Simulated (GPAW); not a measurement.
The system is Al.

```
CELL_PARAMETERS angstrom
2.81246 0.00000 0.00000
-1.40623 2.43566 0.00000
0.00000 0.00000 4.86685
ATOMIC_POSITIONS crystal
Al 0.33333 0.66667 0.25000
Al 0.66667 0.33333 0.75000
```

This isn't the form of Al at room conditions, which is fcc.

* Program: GPAW 26.7.0
* Task: relaxation of cell and atoms
* Functional: PBEsol
* Dispersion: D3(BJ)+ATM
* Potentials or basis: PAW data sets generated in the run's folder for this functional
* Cutoff: 600 eV
* Basis: pw
* k mesh: 11 × 11 × 6
* Occupations: fermi-dirac, width 0.05 eV
* Spin: no spin polarisation

At the start: pressure -4.0 GPa; volume 16.67 Å³/atom.

Question: How do energy, volume and symmetry change on relaxing?

Answer: Over 6 steps the energy falls by 21.9 meV/atom and the volume is 15.79 Å³/atom (-5.3 %); space group P6_3/mmc (No. 194, to 0.05 Å).

Step by step:
```
step  energy change (eV)  largest force (eV/Å)  pressure (GPa)  volume (Å³)
   1              0.0000                0.0000           -3.96        33.34
   2             -0.0089                0.0000           -3.38        33.05
   3             -0.0378                0.0000            1.16        31.19
   4             -0.0396                0.0000            1.09        31.21
   5             -0.0435                0.0000           -0.05        31.59
   6             -0.0438                0.0000           -0.04        31.58
```

Final structure:
```
Al
1.0
     2.80466    0.00000    0.00000
    -1.40233    2.42890    0.00000
     0.00000    0.00000    4.63598
Al
2
Direct
  0.33333 0.66667 0.25000
  0.66667 0.33333 0.75000
```

Caveat: the real-space grid changes only in steps as the cell moves; pairwise dispersion overbinds metals, which lowers pressure and volume.

The GPAW run behind this (2 atoms in its input) took 36 s of wall time on one thread of Intel Xeon 6975P-C (Granite Rapids). The host was shared with other jobs, which can slow a run.
